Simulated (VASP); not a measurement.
Input of a VASP 6.6.1 run:

Contents of INCAR:

```
SYSTEM = Li3H8N4
PREC = Accurate
ENCUT = 520
EDIFF = 1E-6
ISMEAR = -1
SIGMA = 0.05
LREAL = Auto
LASPH = .True.
NELM = 80
ALGO = Normal
ISIF = 2
LWAVE = .False.
LCHARG = .False.
GGA = PS
NBANDS = 32
NELECT = 38.0
```

Contents of KPOINTS:

```
Automatic mesh
0
Gamma
  2 2 2
  0 0 0
```

Contents of POSCAR:

```
Li3H8N4
1.0
    0.0000000000      3.5235190000      5.4706270000
    3.4944190000      0.0000000000      5.4706270000
    3.4944190000      3.5235190000      0.0000000000
Li H N
3 8 4
Direct
    0.3906483995      0.3164369127      0.7046770408
    0.6212891956      0.6626404161      0.8597585864
    0.8717202595      0.8801447461      0.6656916290
    0.7768188703      0.1325101701      1.0140895937
    0.1903607096      0.7624916783      0.0971075856
    0.1411635951      0.9247288519      0.2954453745
    0.9635714925      0.1566840102      0.6308288782
    0.6109800735     -0.0650463076      0.3196236780
   -0.0006179073      0.5374850708      0.1950258273
    0.0246628271      0.3062316024      0.1272023963
    0.3324389196      0.0769839857      0.5999811979
    0.7553853119      0.2388151700      0.7802669721
    0.2435705373      0.7132850480      0.2952373988
    0.5339362575      0.9984840665      0.5047128884
    1.0129152322      0.4856881272      0.9887200648
```

Potentials or basis: VASP PAW PBE potentials, release 64 (Li_sv, H, N).

Launch:

```console
$ cat potpaw_PBE.64/Li_sv/POTCAR potpaw_PBE.64/H/POTCAR potpaw_PBE.64/N/POTCAR > POTCAR
$ mpirun -np 1 vasp_std > vasp.out
```

(1) Estimate the band gap on the k mesh.

(2) Estimate the largest force.

Answers

(1) 2.43 eV, indirect (least direct gap 2.50 eV).

(2) 5.150 eV/Å.

Caveat: the k mesh is coarse (spacing up to 0.70 Å⁻¹), so the values aren't converged; the cell carries a net charge on a neutralising background, which shifts energy and pressure; the cell is charged against a uniform background, so pressure and absolute levels hang on convention; the PAW data sets were made with another functional, which shifts forces and pressure a little.

Timing: the PBEsol single point behind this (15 atoms in its input) took 83 s of wall time on one MPI rank of Intel Xeon Platinum 8375C (Ice Lake). The host was shared with other jobs.
